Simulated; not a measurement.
# SnS2 (P6_3mc): equation of state

How stiff is SnS2 in PBEsol, and what volume does it want? The cell is scaled to several volumes.

Everything below comes from runs of the program. Logs are shortened: lines on timing, memory, paths and dates and some standing lists are left out, and cuts for length are marked.

**1. The structure**

Symmetry: P6_3mc, No. 186, hexagonal system. Conventional cell: a = 3.676 Å, b = 3.676 Å, c = 12.339 Å, α = 90.00°, β = 90.00°, γ = 120.00°. Around Sn (site symmetry 3m) lie 6 S at 2.58 Å. S (site symmetry 3m) is surrounded by 3 Sn at 2.58 Å. S (site symmetry 3m) is surrounded by 3 Sn at 2.58 Å.

Measurements of this composition are mostly on another form, of space group No. 164.

**2. Single point, PBEsol, 22.62 Å³/atom (volume scaled by 0.94)**

input.yaml

```yaml
crystal:
  lattice:
    - [3.6008085419, 0.0, 0.0]
    - [-1.8004042709, 3.1183916714, 0.0]
    - [0.0, 0.0, 12.0870626643]
  atoms:
    - { symbol: Sn, position: [0.6666666667, 0.3333333333, 0.12501007] }
    - { symbol: Sn, position: [0.3333333333, 0.6666666667, 0.62501007] }
    - { symbol: S, position: [0.0, 0.0, 0.50658781] }
    - { symbol: S, position: [0.0, 0.0, 0.00658781] }
    - { symbol: S, position: [0.3333333333, 0.6666666667, 0.24340412] }
    - { symbol: S, position: [0.6666666667, 0.3333333333, 0.74340412] }
hamiltonian:
  xc: pbesol
  pseudopotentials: { kind: paw }
kpoints:
  mp_grid: { grid: [8, 8, 3] }
scf:
  occupations: { method: fermi_dirac, width: 0.05 }
output:
  forces: true
  stress: true
  eigenvalues: true
```

Potentials or basis: built-in PAW.

On the command line:

```console
dft run input.yaml --threads 2 --pin off --max-ram 5632MiB --backend cpu --events-out ev --progress --plain --runs-dir out
```

Standard output:

```text
Warning: RAYON_NUM_THREADS=2 ignored (pool sized by the plan → 2); use --threads N
Engine: dft, aarch64-unknown-linux-gnu
Pseudopotentials: kind: paw
Pseudopotential: Sn, paw, valence charge 14, recommended cutoff 420 eV (normal), Sn.paw
Pseudopotential: S, paw, valence charge 6, recommended cutoff 420 eV (normal), S.paw
Functional definition: PBEsol
  exchange = pbesol_x
  correlation = pbesol_c
Crystal: 6 atoms, lattice volume = 135.722 Å³
Basis set: ecut = 420 eV, 2621 PW (Γ), exchange–correlation on 50×50×162 points (8 copies of the dense FFT grid, shifted against one another)
Bands: 32, of which v1, the nominal top of the filled ones, is band 26 counted from 1 (25 counted from 0)
Symmetry: 12 space group operations
Space group: P63mc (ITA 186), of the structure as read, at distance tolerance 5.1e-5 Å
k-points: 20 of 192 (time reversal used)
Non-local potential: Sn, projectors of the file, l = 0: 2, l = 1: 2, l = 2: 2, l = 3: 2
Non-local potential: S, projectors of the file, l = 0: 2, l = 1: 2, l = 2: 2
PAW form: soft (Blöchl's): semilocal exchange-correlation on the pseudo side does not see the compensation charge
PAW frozen core: Sn, regenerated for the run's functional, and the local potential with it (the file was generated under x = pbe(κ = 0.804, μ = 0.2195149727645171), c = pbe(β = 0.06672455060314922))
PAW frozen core: S, regenerated for the run's functional, and the local potential with it (the file was generated under x = pbe(κ = 0.804, μ = 0.2195149727645171), c = pbe(β = 0.06672455060314922))
PAW one-centre angular grid: Sn, 590 points (default); XC on 64 Gauss nodes
PAW one-centre angular grid: S, 110 points (default); XC on 64 Gauss nodes
Initial density: superposition of atomic densities (neutral atoms: chi_scale 0, normalization atom), corrected by the library's trained network
Initial wavefunctions: pseudopotential atomic-orbital guess
Functional: x = pbesol(κ = 0.804, μ = 0.12345679012345678), c = pbesol(β = 0.046)
SCF iter   1: F=—  HF=-15441.569109 eV  |F-HF|=—  |Δ(HF+E_count)|=         —  Δρ=4.95e-3  dr2=5.34e-2  ethr=1.77e-3  ⟨swp⟩=6.8  Hψ=3053  notcnv=0
preconditioner: auto → Resta (q_TF=auto, 2.325 Å⁻¹)  ε∞=3.1  [insulator: Δε(μ)=1.393 eV  Ē_g=15.720 eV  σ=0.050 eV  W_gap=1.00  n_scr=38 (ndim 8)  ℏωp=23.0 eV  f_vac=0.038  D(μ)=0.00/eV (n_scr^D=0)  ε∞_Penn≈3.1]
SCF iter   2: F=—  HF=-15441.552940 eV  |F-HF|=—  |Δ(HF+E_count)|=   1.62e-2  Δρ=1.90e-3  dr2=5.22e-3  ethr=1.03e-4  ⟨swp⟩=2.2  Hψ=1062  notcnv=0  defer=27
SCF iter   3: F=—  HF=-15441.551665 eV  |F-HF|=—  |Δ(HF+E_count)|=   1.28e-3  Δρ=5.03e-4  dr2=2.97e-4  ethr=1.00e-5  ⟨swp⟩=2.0  Hψ=1051  notcnv=0  defer=27
SCF iter   4: F=—  HF=-15441.551706 eV  |F-HF|=—  |Δ(HF+E_count)|=   4.11e-5  Δρ=2.06e-4  dr2=5.14e-5  ethr=5.70e-7  ⟨swp⟩=2.9  Hψ=987  notcnv=0  defer=27
SCF iter   5: F=—  HF=-15441.551724 eV  |F-HF|=—  |Δ(HF+E_count)|=   1.88e-5  Δρ=2.92e-5  dr2=1.16e-6  ethr=9.88e-8  ⟨swp⟩=2.0  Hψ=821  notcnv=0  defer=27
SCF iter   6: F=—  HF=-15441.551726 eV  |F-HF|=—  |Δ(HF+E_count)|=   1.40e-6  Δρ=7.12e-6  dr2=1.00e-7  ethr=1.92e-10  ⟨swp⟩=10.4  Hψ=3336  notcnv=0
SCF iter   7: F=-15441.551726 eV  HF=-15441.551726 eV  |F-HF|=4.59e-9  |Δ(HF+E_count)|=   5.79e-8  Δρ=2.20e-6  dr2=9.59e-9  ethr=1.92e-10  ⟨swp⟩=4.8  Hψ=2137  notcnv=0
SCF 1 converged in 7 iterations: F = -15441.551726 eV  dr2 = 9.59e-9
SCF converged after 7 iterations
Free energy (F): -15441.551726 eV
Harris-Foulkes:  -15441.551726 eV  (|F-HF|=4.59e-9)
Internal energy: -15441.551726 eV  (E = F + TS)
E sigma→0 (E₀):  -15441.551726 eV
Entropy (-TS):   -0.000000 eV (-0.000 meV/atom)
Fermi energy:    7.077146 eV
--- Per-component energies (eV) ---
  E_band       = -245.861442
  E_kinetic    = 807.121312
  E_local      = -3422.777548  (includes V_loc(G=0)·N_el)
  E_nonlocal   = 58.833214
  E_hartree    = 1801.240567
  E_xc         = -1141.045444
  E_vxc        = -541.858356  (∫ρ·V_xc dr)
  E_paw        = -10480.147343  (= ΣΔE_a)
  E_vpaw       = -749.660874  (= ΣTr[D̂ρ^β])
  E_aug_tail   = 0.000005  (compensation charges beyond the density's cutoff)
  E_ewald      = -3065.593968
  E_core_change = 0.817477  (= ΣΔE_core)
  E_smearing   = -0.000000  (= −TS)
  E_closure    = 0.000000  (closes the sum)
  Σ components = -15441.551726   (vs F -15441.551726, Δ=0.00e0)
--- Forces (eV/Å), atoms counted from 1 ---
  atom   1  Sn     0.00000000    -0.00000000     0.00037201
  atom   2  Sn    -0.00000000     0.00000000     0.00037201
  atom   3  S      0.00000000    -0.00000000    -0.71206963
  atom   4  S     -0.00000000     0.00000000    -0.71206963
  atom   5  S      0.00000000    -0.00000000     0.71170576
  atom   6  S     -0.00000000     0.00000000     0.71170576
  max |Σ_I F_I| component: 1.63e-5 eV/Å
--- Stress (GPa, compression-positive) ---
        4.578569       0.000000       0.000000
        0.000000       4.578569      -0.000000
        0.000000      -0.000000       4.898960
  P = ⅓ Tr σ = 4.6854 GPa (46.854 kbar)
--- Band table (eV; the first three rows and the last of 20) ---
  k-point 0: bands = ["-14.4779", "-14.4779", "-14.4779", "-14.4779", "-14.4209", "-14.4208", "-14.3875", "-14.3875", "-14.3875", "-14.3875", "-7.7318", "-7.6284", "-5.7650", "-5.5178", "0.8987", "1.7879", "4.5872", "5.6427", "5.6427", "5.7110", "5.7110", "6.0758", "6.0758", "6.1571", "6.1571", "6.2413", "8.6051", "9.5884", "9.9611", "10.0846", "11.6750", "11.6750"]
  k-point 1: bands = ["-14.4779", "-14.4779", "-14.4779", "-14.4779", "-14.4209", "-14.4208", "-14.3875", "-14.3875", "-14.3875", "-14.3875", "-7.7076", "-7.6561", "-5.7027", "-5.5793", "1.0835", "1.5161", "4.9965", "5.6578", "5.6578", "5.6915", "5.6915", "5.7905", "6.0986", "6.0986", "6.1388", "6.1388", "8.9313", "9.4025", "9.9895", "10.0510", "11.6967", "11.6967"]
  k-point 2: bands = ["-14.4909", "-14.4909", "-14.4675", "-14.4675", "-14.4124", "-14.4122", "-14.3944", "-14.3944", "-14.3861", "-14.3861", "-7.5450", "-7.4423", "-5.6179", "-5.3792", "0.9330", "1.6378", "4.3113", "4.5795", "4.7859", "5.1512", "5.2349", "5.4407", "5.5047", "6.1709", "6.2415", "6.2874", "9.3612", "9.6559", "10.7624", "10.8076", "11.6607", "12.0839"]
  k-point 19: bands = ["-14.5338", "-14.5338", "-14.4856", "-14.4856", "-14.4030", "-14.4030", "-14.3722", "-14.3722", "-14.3548", "-14.3548", "-5.2109", "-5.1943", "-4.8705", "-4.8551", "-0.9519", "-0.9470", "2.0766", "2.1207", "2.4496", "2.5188", "3.1561", "3.2846", "5.2363", "5.4290", "5.7261", "5.7899", "9.1361", "9.1440", "12.2159", "12.3191", "12.7244", "12.8979"]
```

Run time: 7 s. Hardware: 2 threads of Arm Neoverse V1, shared host; peak memory 0.37 GiB.

Results:

* Free energy: -15441.5517 eV
* Pressure: 4.7 GPa
* Largest force: 0.712 eV/Å
* Band gap on the k mesh: 1.44 eV, indirect (least direct gap 1.66 eV)

Caveat: odd divisions of the mesh miss points on the zone boundary, where band edges often lie, so the gap on the mesh can be too wide; spin-orbit coupling is left out, which moves the levels of the heavy elements; this functional lacks dispersion, which binds the layers, so the pressure and a relaxed spacing across them are unreliable; the PAW data sets come from PBE, with cores solved anew for the run's functional, which leaves a small shift of forces and pressure.

**3. Single point, PBEsol, 23.10 Å³/atom (volume scaled by 0.96)**

input.yaml, as its differences from that of step 2:

```diff
@@ -2,5 +2,5 @@
   lattice:
-    - [3.6008085419, 0.0, 0.0]
-    - [-1.8004042709, 3.1183916714, 0.0]
-    - [0.0, 0.0, 12.0870626643]
+    - [3.626167184, 0.0, 0.0]
+    - [-1.813083592, 3.1403528997, 0.0]
+    - [0.0, 0.0, 12.1721856285]
   atoms:
```

Potentials or basis: built-in PAW.

On the command line:

```console
dft run input.yaml --threads 2 --pin off --max-ram 5632MiB --backend cpu --events-out ev --progress --plain --runs-dir out
```

Wall time 6.8 s (2 threads of Arm Neoverse V1, shared host); peak memory 0.37 GiB.

Results (log left out):

```yaml
Free_energy: -15441.6182 eV
Pressure: 2.7 GPa
Largest_force: 0.471 eV/Å
Band_gap_on_the_k_mesh: 1.40 eV, indirect (least direct gap 1.62 eV)
```

Caveat: odd divisions of the mesh miss points on the zone boundary, where band edges often lie, so the gap on the mesh can be too wide; spin-orbit coupling is left out, which moves the levels of the heavy elements; this functional lacks dispersion, which binds the layers, so the pressure and a relaxed spacing across them are unreliable; the PAW data sets come from PBE, with cores solved anew for the run's functional, which leaves a small shift of forces and pressure.

**4. Single point, PBEsol, 23.58 Å³/atom (volume scaled by 0.98)**

input.yaml, as its differences from that of step 3:

```diff
@@ -2,5 +2,5 @@
   lattice:
-    - [3.626167184, 0.0, 0.0]
-    - [-1.813083592, 3.1403528997, 0.0]
-    - [0.0, 0.0, 12.1721856285]
+    - [3.6511760239, 0.0, 0.0]
+    - [-1.8255880119, 3.1620111903, 0.0]
+    - [0.0, 0.0, 12.2561343891]
   atoms:
```

On the command line:

```console
dft run input.yaml --threads 2 --pin off --max-ram 5632MiB --backend cpu --events-out ev --progress --plain --runs-dir out
```

It took 7.7 s on 2 threads of Arm Neoverse V1, shared host; peak memory 0.38 GiB.

It converged, with:

```yaml
Free_energy: -15441.6514 eV
Pressure: 1.0 GPa
Largest_force: 0.250 eV/Å
Band_gap_on_the_k_mesh: 1.36 eV, indirect (least direct gap 1.58 eV)
```

Caveat: odd divisions of the mesh miss points on the zone boundary, where band edges often lie, so the gap on the mesh can be too wide; spin-orbit coupling is left out, which moves the levels of the heavy elements; this functional lacks dispersion, which binds the layers, so the pressure and a relaxed spacing across them are unreliable; the PAW data sets come from PBE, with cores solved anew for the run's functional, which leaves a small shift of forces and pressure.

**5. Single point, PBEsol, 24.06 Å³/atom**

input.yaml, as its differences from that of step 4:

```diff
@@ -2,5 +2,5 @@
   lattice:
-    - [3.6511760239, 0.0, 0.0]
-    - [-1.8255880119, 3.1620111903, 0.0]
-    - [0.0, 0.0, 12.2561343891]
+    - [3.6758468805, 0.0, 0.0]
+    - [-1.8379234402, 3.1833767789, 0.0]
+    - [0.0, 0.0, 12.33894862]
   atoms:
@@ -23 +23,5 @@
   eigenvalues: true
+  write_density: true
+  write_potential: true
+  elf: true
+  volumetric_format: npy
```

On the command line:

```console
dft run input.yaml --threads 2 --pin off --max-ram 5632MiB --backend cpu --events-out ev --progress --plain --runs-dir out
```

It took 11 s on 2 threads of Arm Neoverse V1, shared host; peak memory 0.39 GiB.

Results (log left out):

```
Free energy            : -15441.6549 eV
Pressure               : -0.6 GPa
Largest force          : 0.047 eV/Å
Band gap on the k mesh : 1.32 eV, indirect (least direct gap 1.55 eV)
```

Caveat: odd divisions of the mesh miss points on the zone boundary, where band edges often lie, so the gap on the mesh can be too wide; spin-orbit coupling is left out, which moves the levels of the heavy elements; this functional lacks dispersion, which binds the layers, so the pressure and a relaxed spacing across them are unreliable; the PAW data sets come from PBE, with cores solved anew for the run's functional, which leaves a small shift of forces and pressure.

**6. Single point, PBEsol, 24.55 Å³/atom (volume scaled by 1.02)**

input.yaml, as its differences from that of step 5:

```diff
@@ -2,5 +2,5 @@
   lattice:
-    - [3.6758468805, 0.0, 0.0]
-    - [-1.8379234402, 3.1833767789, 0.0]
-    - [0.0, 0.0, 12.33894862]
+    - [3.7001909468, 0.0, 0.0]
+    - [-1.8500954733, 3.2044593587, 0.0]
+    - [0.0, 0.0, 12.420665893]
   atoms:
@@ -23,5 +23 @@
   eigenvalues: true
-  write_density: true
-  write_potential: true
-  elf: true
-  volumetric_format: npy
```

Potentials or basis: built-in PAW.

On the command line:

```console
dft run input.yaml --threads 2 --pin off --max-ram 5632MiB --backend cpu --events-out ev --progress --plain --runs-dir out
```

Run time: 9.7 s. Hardware: 2 threads of Arm Neoverse V1, shared host; peak memory 0.38 GiB.

It converged, with:

- Free energy: -15441.6320 eV
- Pressure: -1.9 GPa
- Largest force: 0.140 eV/Å
- Band gap on the k mesh: 1.28 eV, indirect (least direct gap 1.51 eV)

Caveat: odd divisions of the mesh miss points on the zone boundary, where band edges often lie, so the gap on the mesh can be too wide; spin-orbit coupling is left out, which moves the levels of the heavy elements; this functional lacks dispersion, which binds the layers, so the pressure and a relaxed spacing across them are unreliable; the PAW data sets come from PBE, with cores solved anew for the run's functional, which leaves a small shift of forces and pressure.

**7. Single point, PBEsol, 25.03 Å³/atom (volume scaled by 1.04)**

input.yaml, as its differences from that of step 6:

```diff
@@ -2,5 +2,5 @@
   lattice:
-    - [3.7001909468, 0.0, 0.0]
-    - [-1.8500954733, 3.2044593587, 0.0]
-    - [0.0, 0.0, 12.420665893]
+    - [3.724218834, 0.0, 0.0]
+    - [-1.8621094169, 3.2252681194, 0.0]
+    - [0.0, 0.0, 12.5013218276]
   atoms:
@@ -23 +23,5 @@
   eigenvalues: true
+  write_density: true
+  write_potential: true
+  elf: true
+  volumetric_format: npy
```

On the command line:

```console
dft run input.yaml --threads 2 --pin off --max-ram 5632MiB --backend cpu --events-out ev --progress --plain --runs-dir out
```

Wall time 12 s (2 threads of Arm Neoverse V1, shared host); peak memory 0.39 GiB.

The run converged. Its results:

```
Free energy            : -15441.5856 eV
Pressure               : -3.2 GPa
Largest force          : 0.312 eV/Å
Band gap on the k mesh : 1.25 eV, indirect (least direct gap 1.47 eV)
```

Caveat: odd divisions of the mesh miss points on the zone boundary, where band edges often lie, so the gap on the mesh can be too wide; spin-orbit coupling is left out, which moves the levels of the heavy elements; this functional lacks dispersion, which binds the layers, so the pressure and a relaxed spacing across them are unreliable; the PAW data sets come from PBE, with cores solved anew for the run's functional, which leaves a small shift of forces and pressure.

**8. Single point, PBEsol, 25.51 Å³/atom (volume scaled by 1.06)**

input.yaml, as its differences from that of step 7:

```diff
@@ -2,5 +2,5 @@
   lattice:
-    - [3.724218834, 0.0, 0.0]
-    - [-1.8621094169, 3.2252681194, 0.0]
-    - [0.0, 0.0, 12.5013218276]
+    - [3.7479406126, 0.0, 0.0]
+    - [-1.8739703063, 3.2458117824, 0.0]
+    - [0.0, 0.0, 12.5809502282]
   atoms:
@@ -23,5 +23 @@
   eigenvalues: true
-  write_density: true
-  write_potential: true
-  elf: true
-  volumetric_format: npy
```

On the command line:

```console
dft run input.yaml --threads 2 --pin off --max-ram 5632MiB --backend cpu --events-out ev --progress --plain --runs-dir out
```

It took 9.6 s on 2 threads of Arm Neoverse V1, shared host; peak memory 0.39 GiB.

It converged, with:

- Free energy: -15441.5182 eV
- Pressure: -4.3 GPa
- Largest force: 0.470 eV/Å
- Band gap on the k mesh: 1.21 eV, indirect (least direct gap 1.43 eV)

Caveat: odd divisions of the mesh miss points on the zone boundary, where band edges often lie, so the gap on the mesh can be too wide; spin-orbit coupling is left out, which moves the levels of the heavy elements; this functional lacks dispersion, which binds the layers, so the pressure and a relaxed spacing across them are unreliable; the PAW data sets come from PBE, with cores solved anew for the run's functional, which leaves a small shift of forces and pressure.

**9. Equation of state, PBEsol**

Potentials or basis: built-in PAW.

No new run: the results of the series are fitted here.

What came out:

* Equilibrium volume: 23.88 Å³/atom
* Bulk modulus at fixed shape and positions: 76 GPa
* Pressure derivative of the bulk modulus: 4.8

Energy against volume, from the lowest point:
```csv
volume (Å³/atom),energy (meV/atom)
22.620,17.20
23.102,6.12
23.583,0.58
24.064,0.00
24.546,3.81
25.027,11.55
25.508,22.78
```

Caveat: the cell was scaled at fixed shape and fractional positions, which overstates the stiffness of a crystal with free parameters, most of all of layers and chains; this functional lacks dispersion, which binds the layers, so the pressure and a relaxed spacing across them are unreliable.
